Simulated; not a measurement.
# Fe2O3 (Hematite): band structure with PBEsol+U

The system is Fe2O3 (Hematite).

```
Fe O
1.0
     2.51900    1.45435    4.59067
    -2.51900    1.45435    4.59067
     0.00000   -2.90869    4.59067
Fe O
4 6
Direct
  0.35530 0.35530 0.35530
  0.14470 0.14470 0.14470
  0.64470 0.64470 0.64470
  0.85530 0.85530 0.85530
  0.55590 0.25000 0.94410
  0.25000 0.94410 0.55590
  0.94410 0.55590 0.25000
  0.44410 0.75000 0.05590
  0.75000 0.05590 0.44410
  0.05590 0.44410 0.75000
```

```json
{"Program": "unnamed code", "Task": "band structure", "Functional": "PBEsol", "Potentials or basis": "built-in PAW", "Cutoff": "420 eV (not typed: the program's choice for these potentials)", "k mesh": "7 × 7 × 7", "Occupations": "fermi-dirac, width 0.05 eV", "Spin": "collinear spin, ferromagnetic start", "Starting moments": "[3.0, 3.0, 3.0, 3.0, 0.0, 0.0, 0.0, 0.0, 0.0, 0.0] μB", "Hubbard terms": "Fe d U = 5 eV", "Path": "[[\"G\", \"L\", \"B1\"], [\"B\", \"Z\", \"G\", \"X\"], [\"Q\", \"F\", \"P1\", \"Z\"], [\"L\", \"P\"]]", "Points for each segment of the path": "10", "Hubbard projectors": "ortho-atomic (the default)", "Double counting": "fll (the default)"}
```

| Quantity | Value |
| --- | --- |
| Pressure | 7.1 GPa |
| Largest force | 0.260 eV/Å |
| Band gap on the k mesh | 1.14 eV, indirect (least direct gap 1.40 eV) |
| Band gap along the path | 1.14 eV, indirect (least direct gap 1.40 eV) |
| Net moment | 20.00 μB per cell |
| Absolute moment | 20.00 μB per cell |
| Site moments | Fe +3.93; O +0.38 μB |

Forces on the atoms (eV/Å):
```
Fe   0.000  0.000 -0.239
Fe   0.000  0.000  0.239
Fe   0.000  0.000  0.239
Fe   0.000  0.000 -0.239
O   -0.130 -0.225  0.000
O   -0.130  0.225  0.000
O    0.260  0.000  0.000
O    0.130  0.225  0.000
O    0.130 -0.225  0.000
O   -0.260  0.000  0.000
```

Stress tensor (GPa, compression positive):
```
8.68 0.00 0.00
0.00 8.68 0.00
0.00 0.00 4.07
```

Levels at the corners of the path, in eV from the valence-band top:
Spin up:
```tsv
point	band 57	band 58	band 59	band 60	band 61	band 62	band 63	band 64
Γ	-0.63	-0.63	0.00	0.00	3.84	7.66	9.96	10.13
L	-1.02	-1.02	-0.45	-0.45	7.19	7.19	8.56	8.56
B1	-0.61	-0.61	-0.34	-0.34	7.96	7.96	8.21	8.21
B	-0.61	-0.61	-0.34	-0.34	7.96	7.96	8.21	8.21
Z	-0.41	-0.41	-0.41	-0.41	6.49	6.49	10.43	10.43
Γ	-0.63	-0.63	0.00	0.00	3.84	7.66	9.96	10.13
X	-0.85	-0.49	-0.34	-0.27	7.78	7.82	7.85	9.17
Q	-0.85	-0.49	-0.34	-0.27	7.78	7.82	7.85	9.17
F	-0.79	-0.36	-0.31	-0.29	7.69	7.82	8.82	8.90
P1	-0.73	-0.64	-0.50	-0.25	7.91	7.94	8.13	8.66
Z	-0.41	-0.41	-0.41	-0.41	6.49	6.49	10.43	10.43
L	-1.02	-1.02	-0.45	-0.45	7.19	7.19	8.56	8.56
P	-0.73	-0.64	-0.50	-0.25	7.91	7.94	8.13	8.66
```
Spin down:
```csv
point,band 36,band 37,band 38,band 39,band 40,band 41,band 42,band 43,band 44,band 45
Γ,-2.21,-2.21,-1.36,-1.36,-1.23,1.40,1.40,1.44,1.71,1.71
L,-2.64,-2.26,-2.26,-1.37,-1.37,1.31,1.31,1.72,1.72,2.06
B1,-2.58,-2.13,-2.13,-1.60,-1.60,1.28,1.28,1.59,1.59,1.95
B,-2.58,-2.13,-2.13,-1.60,-1.60,1.28,1.28,1.59,1.59,1.95
Z,-2.51,-1.91,-1.91,-1.91,-1.91,1.64,1.64,1.64,1.64,2.01
Γ,-2.21,-2.21,-1.36,-1.36,-1.23,1.40,1.40,1.44,1.71,1.71
X,-2.47,-2.29,-1.87,-1.79,-1.42,1.20,1.27,1.63,1.64,1.90
Q,-2.47,-2.29,-1.87,-1.79,-1.42,1.20,1.27,1.63,1.64,1.90
F,-2.25,-2.25,-2.14,-1.94,-1.50,1.32,1.34,1.44,1.52,1.80
P1,-2.49,-2.17,-2.01,-1.98,-1.52,1.27,1.34,1.51,1.73,1.87
Z,-2.51,-1.91,-1.91,-1.91,-1.91,1.64,1.64,1.64,1.64,2.01
L,-2.64,-2.26,-2.26,-1.37,-1.37,1.31,1.31,1.72,1.72,2.06
P,-2.49,-2.17,-2.01,-1.98,-1.52,1.27,1.34,1.51,1.73,1.87
```

Eigenvalues of the final occupation matrices:
```
  site  spin  trace               eigenvalues
site 1     1   4.98  1.00 1.00 1.00 1.00 1.00
site 1     2   0.77  0.08 0.08 0.09 0.27 0.27
site 2     1   4.98  1.00 1.00 1.00 1.00 1.00
site 2     2   0.77  0.08 0.08 0.09 0.27 0.27
site 3     1   4.98  1.00 1.00 1.00 1.00 1.00
site 3     2   0.77  0.08 0.08 0.09 0.27 0.27
site 4     1   4.98  1.00 1.00 1.00 1.00 1.00
site 4     2   0.77  0.08 0.08 0.09 0.27 0.27
```

It took 40 s on 4 threads of Arm Neoverse V2, on a shared host, peak memory 1.2 GiB.

Caveat: the magnetic or orbital state may not be the lowest; the pressure holds a Pulay correction of +0.8 GPa for the finite cutoff; only a ferromagnetic start was run, and an antiferromagnetic order may lie lower in energy; the PAW data sets come from PBE, with cores solved anew for the run's functional, which leaves a small shift of forces and pressure. The state reached can hang on the start; a lower one may exist.
